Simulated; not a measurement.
SnS:

```
Sn S
1.0
     0.00000    3.26514    3.26514
     3.26514    0.00000    3.26514
     3.26514    3.26514    0.00000
Sn S
1 1
Direct
  0.00000 0.00000 0.00000
  0.25000 0.25000 0.25000
```

Measurements of this composition are mostly on another form, of space group No. 62.

Base run:

```yaml
Program: an electronic-structure code
Functional: LDA
Potentials_or_basis: all-electron LAPW, scalar-relativistic
Cutoff: 192 eV (chosen from the basis error)
Basis_error_allowed: 0.001 eV/atom
k_mesh: 7 × 7 × 7
Occupations: fermi-dirac, width 0.05 eV
Spin: no spin polarisation
```

Its results: band gap on the k mesh 0.28 eV, indirect (least direct gap 0.70 eV); pressure -2.9 GPa.

Q: The run is repeated on the same cell with these changes: functional from LDA to PBEsol. What comes out?

A: Band gap on the k mesh 0.32 eV, indirect (least direct gap 0.74 eV); pressure -1.8 GPa.

PBEsol binds less tightly than LDA, so the same cell stands under more pressure.

Caveats: spin-orbit coupling is left out, which moves the levels of the heavy elements; the mesh misses the band edges, which the band path finds closer together.

Wall-clock times with 2 atoms in the input: LDA band structure, 58 s; PBEsol band structure, 67 s. They ran on one thread of Intel Xeon at 2.5 GHz (Skylake/Cascade Lake). This isn't a like-for-like benchmark. The hosts were shared, so the times are rough. The program was a development build.
